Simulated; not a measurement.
**Ru: the effect of functional**

Crystal: Ru.

```
CELL_PARAMETERS angstrom
2.75887 0.00000 0.00000
-1.37943 2.38925 0.00000
0.00000 0.00000 4.36588
ATOMIC_POSITIONS crystal
Ru 0.66667 0.33333 0.75000
Ru 0.33333 0.66667 0.25000
```

The cell isn't the ideal one: volume scaled by 1.06.

Alike in all runs:

| Property | Result |
| --- | --- |
| Program | unnamed code |
| Task | single point |
| Potentials or basis | all-electron LAPW, scalar-relativistic |
| Cutoff | 269 eV (chosen from the basis error) |
| Basis error allowed | 0.001 eV/atom |
| k mesh | 11 × 11 × 6 |
| Occupations | fermi-dirac, width 0.05 eV |
| Spin | no spin polarisation |

Question: One run gave: pressure -27.6 GPa. Which functional did it use?
A. r2SCAN
B. PBEsol
C. LDA

Answer: C.

| functional | pressure (GPa) |
| --- | --- |
| LDA | -27.6 |
| PBEsol | -22.2 |
| r2SCAN | -18.5 |

Run times: 3 timed runs behind this (inputs of 2 atoms) needed 11 to 16 s of wall time each, on one thread of AMD EPYC 7R13 (Zen 3) or Intel Xeon Platinum 8559C (Emerald Rapids). The hosts were shared with other jobs. The program was a development build.
